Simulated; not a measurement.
Here is a calculation.

input.yaml

```yaml
crystal:
  lattice:
    - [3.3385202152, 0.0, 0.0]
    - [-1.6692601076, 2.8912433174, 0.0]
    - [0.0, 0.0, 12.55107349]
  atoms:
    - { symbol: Ta, position: [0.0, 0.0, 0.75] }
    - { symbol: Ta, position: [0.0, 0.0, 0.25] }
    - { symbol: S, position: [0.3333333333, 0.6666666667, 0.37346722] }
    - { symbol: S, position: [0.6666666667, 0.3333333333, 0.87346722] }
    - { symbol: S, position: [0.6666666667, 0.3333333333, 0.62653278] }
    - { symbol: S, position: [0.3333333333, 0.6666666667, 0.12653278] }
hamiltonian:
  xc: revpbe
  pseudopotentials: { kind: paw }
  dispersion: d3bj
kpoints:
  mp_grid: { grid: [9, 9, 3] }
scf:
  occupations: { method: fermi_dirac, width: 0.05 }
output:
  forces: true
  stress: true
relax:
  f_tol: 0.01
  max_steps: 40
  cell: { stress_tol: 0.05 }
```

Potentials or basis: built-in PAW.

Command:

```sh
$ dft run input.yaml --threads 2 --pin off --max-ram 5632MiB --backend cpu --events-out ev --progress --plain --runs-dir out
```

(1) Estimate the relaxed volume.

(2) Estimate the relaxed cell.

(3) Estimate the space group after relaxing (to 0.05 Å).

## Answers

(1) 17.61 Å³/atom.

(2) a = 3.280 Å, b = 3.280 Å, c = 11.338 Å, α = 90.00°, β = 90.00°, γ = 120.00°.

(3) P6_3/mmc (No. 194).

Caveat: the PAW data sets come from PBE, with cores solved anew for the run's functional, which leaves a small shift of forces and pressure.

The revPBE+D3(BJ) cell relaxation behind this (6 atoms in its input) took 37 s on 2 threads of Intel Xeon at 2.5 GHz (Skylake/Cascade Lake), with a peak memory of 0.46 GiB. The host was shared, and the program was a development build.
